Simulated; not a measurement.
Input and command of a plane-wave DFT calculation:

```yaml
crystal:
  lattice:
    - [2.9706733088, -5.142432572, 0.0004875616]
    - [2.9706733088, 5.142432572, 0.0004875616]
    - [-1.9332701019, 0.0, 5.8834762179]
  atoms:
    - { symbol: Al, position: [0.8334334606, 0.1665665394, 0.0] }
    - { symbol: Al, position: [0.1665665394, 0.8334334606, 0.0] }
    - { symbol: Cl, position: [0.0699101584, 0.4266131517, 0.7742167148] }
    - { symbol: Cl, position: [0.5733868483, 0.9300898416, 0.2257832852] }
    - { symbol: Cl, position: [0.9300898416, 0.5733868483, 0.2257832852] }
    - { symbol: Cl, position: [0.4266131517, 0.0699101584, 0.7742167148] }
    - { symbol: Cl, position: [0.2096312929, 0.2142101873, 0.2276010719] }
    - { symbol: Cl, position: [0.7841162886, 0.7841162886, 0.7723995849] }
basis:
  ecutwfc: 420
kpoints:
  mp_grid: { grid: [6, 6, 4] }
hamiltonian:
  xc: pbe
  dispersion: d3bj
scf:
  occupations: { method: gaussian, width: 0.05 }
output:
  forces: true
  stress: true
  eigenvalues: true
```

```bash
dft run input.yaml --threads 2 --pin off --max-ram 5120MiB --backend cpu --events-out ev --progress --plain --runs-dir out
```

Processor: Arm Neoverse V2, 2 threads, on a host shared with other jobs.

Q: How long does it run, and how much memory does it take?

A: About 13 s on 2 threads of Arm Neoverse V2, with other jobs on the host, peak memory 0.57 GiB. It solves 32 bands at 76 k points (the mesh reduced by the symmetry that the task leaves, which can be less than the crystal's) with about 3503 plane waves, in 6 SCF iterations.
